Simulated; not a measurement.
The system is SrCo2As2.

```xyz
5
Lattice="-1.9908 1.9908 5.7244 1.9908 -1.9908 5.7244 1.9908 1.9908 -5.7244" Properties=species:S:1:pos:R:3 pbc="T T T"
Sr    0.0000    0.0000    0.0000
As    0.0000    0.0000    7.4262
As    0.0000    0.0000    4.0226
Co    1.9908    0.0000    2.8622
Co    0.0000    1.9908    2.8622
```

The cell is a database's computed one.

Base run:

- Program: an electronic-structure code
- Functional: PBEsol
- Potentials or basis: built-in PAW
- Cutoff: 420 eV (not typed: the program's choice for these potentials)
- k mesh: 8 × 8 × 8
- Occupations: fermi-dirac, width 0.05 eV
- Spin: collinear spin, ferromagnetic start
- Starting moments: [0.0, 0.0, 0.0, 2.0, 2.0] μB
- Fixed moment: 4 μB

Its results: pressure 1.9 GPa; site moments Sr +0.11; As +0.10; Co +1.52 μB; largest force 0.958 eV/Å.

After a change of settings the same cell gave: pressure -2.6 GPa; site moments Sr +0.01; As -0.00; Co +0.50 μB; largest force 0.277 eV/Å. Which change was it?
A. fixed moment from 4 μB to 5 μB; moments at the start from [0.0, 0.0, 0.0, 2.0, 2.0] to [0.0, 0.0, 0.0, 2.5, 2.5]
B. fixed moment from 4 μB to 1 μB; moments at the start from [0.0, 0.0, 0.0, 2.0, 2.0] to [0.0, 0.0, 0.0, 0.5, 0.5]
C. fixed moment from 4 μB to 8 μB; moments at the start from [0.0, 0.0, 0.0, 2.0, 2.0] to [0.0, 0.0, 0.0, 4.0, 4.0]
D. fixed moment from 4 μB to 6 μB; moments at the start from [0.0, 0.0, 0.0, 2.0, 2.0] to [0.0, 0.0, 0.0, 3.0, 3.0]

B.

Caveats: the total moment is fixed, so each spin has its own Fermi level; the PAW data sets come from PBE, with cores solved anew for the run's functional, which leaves a small shift of forces and pressure; the thresholds are loose for stress.

Run times: 7 timed runs behind this (PBEsol single point; inputs of 5 atoms) took 16 to 23 s of wall time each (median 20 s), on 2 threads of Intel Xeon Platinum 8259CL (Skylake/Cascade Lake). Launch command: `dft run input.yaml --threads 2 --pin off --max-ram 5632MiB --backend cpu --events-out ev --progress --plain --runs-dir out`. The hosts were shared, and the program was a development build.
